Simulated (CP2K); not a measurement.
**Cu2S in CP2K: the effect of functional**

The system is Cu2S.

```
Cu S
1.0
     3.92653    0.00000    0.00000
     1.96327    3.40048    0.00000
     1.96327    1.13349    3.20600
Cu S
2 1
Direct
  0.25000 0.25000 0.25000
  0.75000 0.75000 0.75000
  0.00000 0.00000 0.00000
```

The cell comes from a database or a generator and needn't be the stable form of this composition.

Alike in all runs:

- Program: CP2K 2026.2
- Task: band structure
- k mesh: 8 × 8 × 8
- Occupations: fermi-dirac, width 0.05 eV
- Spin: no spin polarisation

```csv
functional,potentials or basis,pressure (GPa)
LDA,"GTH_POTENTIALS Cu GTH-PADE-q11, S GTH-PADE-q6; TZVP-MOLOPT-PBE-GTH basis",?
PBEsol,"POTENTIAL_UZH Cu GTH-PBE-q11, S GTH-PBE-q6; TZVP-MOLOPT-PBE-GTH basis",-3.7
r2SCAN,"POTENTIAL_UZH Cu GTH-SCAN-q11, S GTH-SCAN-q6; TZVP-MOLOPT-SCAN-GTH basis",-2.4
```

What does the run with functional LDA give?

Pressure -7.3 GPa.

Caveats: the basis of atomic orbitals isn't converged, which shifts pressures, moduli and gaps; the run has no spin polarisation; the potentials were made for another functional, which shifts forces and pressure (some runs).

Wall-clock times with 3 atoms in the input: PBEsol band structure, 1.9 min; LDA band structure, 2 min; r2SCAN band structure, 4.5 min. They ran on one thread of Arm Neoverse V2. Launch command: `OMP_NUM_THREADS=1 cp2k.psmp -i cu2s_bands.inp -o cu2s_bands.out`. This isn't a like-for-like benchmark. The hosts were shared with other jobs.
